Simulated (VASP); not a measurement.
A run of VASP 6.6.1:

Contents of INCAR:

```
SYSTEM = AlGaN2
PREC = Accurate ; ENCUT = 520
EDIFF = 1E-7 ; ISMEAR = 0
SIGMA = 0.1 ; LREAL = .False.
LASPH = .True. ; NELM = 100
ALGO = Fast ; ISIF = 2
LWAVE = .False. ; LCHARG = .False.
GGA = PE ; NBANDS = 21
```

File KPOINTS:

```
Automatic mesh
0
Gamma
  6 6 4
  0 0 0
```

File POSCAR:

```
AlGaN2
1.0
    3.1712625819     -0.0000000029      0.0000000000
   -1.5856312884      2.7463939594      0.0000000000
    0.0000000000      0.0000000000      5.1398661694
Al Ga N
1 1 2
Direct
    0.0000000000      0.0000000000      0.9992738163
    0.6666666667      0.3333333333      0.4972622620
    0.6666666667      0.3333333333      0.1116579469
    0.0000000000      0.0000000000      0.6282059647
```

Potentials or basis: VASP PAW PBE potentials, release 64 (Al, Ga_d, N).

Run with:

```sh
$ cat potpaw_PBE.64/Al/POTCAR potpaw_PBE.64/Ga_d/POTCAR potpaw_PBE.64/N/POTCAR > POTCAR
$ mpirun -np 1 vasp_std > vasp.out
```

Hardware: 1 thread of Intel(R) Xeon(R) Platinum 8488C (Sapphire Rapids) (shared host).

Q: Estimate the wall time of this run.

A: Wall time 17 s on 1 thread of Intel(R) Xeon(R) Platinum 8488C (Sapphire Rapids), on a shared host, peak memory 0.16 GiB. Counts: scf iterations 16, k points 24.
